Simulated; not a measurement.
# H2SeO4: O-17 NMR of the central transition

Cell: a computed structure from the Materials Project (it need not be an observed phase), taken as it stands.

Space group P2_1 (No. 4); a = 8.4623, b = 4.7462, c = 9.2539 Å, β = 90.50°.

```
site  Wyckoff  site symmetry       x       y       z
  H1       2a              1  0.0265  0.5977  0.2086
  H3       2a              1  0.7138  0.5265  0.9921
  H5       2a              1  0.7812  0.5128  0.4989
  H7       2a              1  0.5247  0.9449  0.2957
 Se9       2a              1  0.7184  0.0924  0.8830
Se11       2a              1  0.7809  0.9456  0.3888
 O13       2a              1  0.6340  0.2452  0.7441
 O15       2a              1  0.8662  0.7902  0.2528
 O17       2a              1  0.6284  0.8236  0.9567
 O19       2a              1  0.8712  0.2120  0.4661
 O21       2a              1  0.7645  0.3367  0.0172
 O23       2a              1  0.7287  0.7014  0.5210
 O25       2a              1  0.9013  0.9537  0.8371
 O27       2a              1  0.6004  0.0899  0.3368
```

One atom of each set is listed.

All values are calculated (DFT, r2SCAN, plane waves and PAW, scalar-relativistic, 500 eV cutoff, Γ-centred 3×5×3 k-points, Fermi–Dirac smearing 0.02 eV), not measured.

O-17 has I = 5/2 and Q = -25.58 mb (Pyykkö 2018); at 7.05 T its Larmor frequency is ν₀ = 40.7 MHz. Only the quadrupole interaction is simulated: positions count from each site's isotropic chemical shift, and shift anisotropy, dipolar and J coupling are left out.

Task: What does the O-17 spectrum (static powder) show for each site?

Result: 

```tsv
site	first shell	C_Q (MHz)	η	P_Q (MHz)	δ_QIS (ppm)	breadth (kHz)
O13	1 Se at 1.63 Å; also 1 H at 1.68 Å	-12.2	0.10	12.2	-538	124
O15	1 Se at 1.63 Å; also 1 H at 1.69 Å	-12.2	0.09	12.2	-538	122
O17	1 Se at 1.64 Å; also 1 H at 1.62 Å	-12.3	0.11	12.3	-551	128
O19	1 Se at 1.64 Å; also 1 H at 1.65 Å	-12.3	0.11	12.4	-553	128
O21	1 H at 1.02 Å, 1 Se at 1.74 Å, angle 109°	-10.4	0.86	11.6	-486	148
O23	1 H at 1.02 Å, 1 Se at 1.74 Å, angle 109°	-10.3	0.88	11.6	-485	147
O25	1 H at 1.01 Å, 1 Se at 1.74 Å, angle 113°	-10.3	0.94	11.7	-498	152
O27	1 H at 1.01 Å, 1 Se at 1.74 Å, angle 113°	-10.3	0.94	11.7	-498	152
```

δ_QIS = −(ν_Q²/30ν₀²)[I(I+1) − 3/4](1 + η²/3) × 10⁶ ppm with ν_Q = 3|C_Q|/[2I(2I−1)]; it falls as 1/B₀² in ppm, and the breadth as 1/B₀ in kHz.

At O13, O15, O17 and O19 V_zz points along its bond to Se (within 2°) in each case.

At this cell the r2SCAN pressure is -5 GPa, so with r2SCAN the cell would shrink if it were relaxed. The entry's cell may itself be off. The largest force is 1.1 eV/Å, so the atoms aren't at the calculated equilibrium and relaxing them would move these values.

Cost: the run behind this (28 atoms in its input) took 4 min on one thread of Arm Neoverse V1. Command: `dft run input.yaml --threads 1 --pin off --max-ram 2560MiB --backend cpu --events-out ev --progress --plain --runs-dir out`. The host was shared, so the time is rough. The program was a development build.
